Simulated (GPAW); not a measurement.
Write an ASE script for GPAW 26.7.0 that does the following.

```
Task                : single point
Functional          : PBE
Potentials or basis : GPAW PAW data sets (gpaw-data 1.2.1)
Cutoff              : 600 eV
Basis               : pw
k mesh              : 10 × 10 × 8
Occupations         : fermi-dirac, width 0.05 eV
Spin                : collinear spin, ferromagnetic start
Starting moments    : [0.0, 2.5] μB
Maxiter             : 150
```

NiPt:

```
Pt Ni
1.0
     2.70994    0.00000    0.00000
     0.00000    2.70994    0.00000
     0.00000    0.00000    3.57832
Pt Ni
1 1
Direct
  0.00000 0.00000 0.00000
  0.50000 0.50000 0.50000
```

The cell comes from a database or a generator and needn't be the stable form of this composition.

The input as run:

run.py

```python
from ase import Atoms
from ase.dft.bandgap import bandgap
from ase.io import write
from ase.units import GPa
from gpaw import GPAW, PW

atoms = Atoms(['Pt', 'Ni'],
              cell=[[2.7099397941, 0.0, 0.0],
                    [0.0, 2.7099397941, 0.0],
                    [0.0, 0.0, 3.57832]],
              scaled_positions=[[0.0, 0.0, 0.0],
                                [0.5, 0.5, 0.5]],
              pbc=True)
atoms.set_initial_magnetic_moments([0.0, 2.5])

calc = GPAW(mode=PW(600),
            xc='PBE',
            kpts={'size': (10, 10, 8), 'gamma': True},
            occupations={'name': 'fermi-dirac', 'width': 0.05},
            nbands=29,
            convergence={'density': 1e-05, 'energy': 1e-05},
            maxiter=150,
            txt='gpaw.txt')
atoms.calc = calc
energy = atoms.get_potential_energy()
forces = atoms.get_forces()
stress = atoms.get_stress()
calc.write('gs.gpw')
write('result.traj', atoms)
print(f'Energy: {energy:.6f} eV')
print('Forces (eV/A):')
print(forces.round(4))
print('Stress (GPa):', (stress / GPa).round(3))
print('Moments:', calc.get_magnetic_moments().round(3))
print('Fermi level:', round(calc.get_fermi_level(), 4), 'eV')
print(f'Gap: {bandgap(calc)[0]:.4f} eV, direct: {bandgap(calc, direct=True)[0]:.4f} eV')
```

Potentials or basis: GPAW PAW data sets (gpaw-data 1.2.1), pw.

Command:

```bash
$ OMP_NUM_THREADS=1 python run.py
```

It gave:

The pressure is 5.6 GPa, the band gap on the k mesh is none (metal or under the smearing width) and the net moment is 1.11 μB per cell. The site moments are Pt +0.38; Ni +0.78 μB.

Caveat: the stock nickel data set gives pressures a few GPa off other programs.

Run time: 2 min on 1 thread of Arm Neoverse V1, with other jobs on the host, peak memory 0.24 GiB.
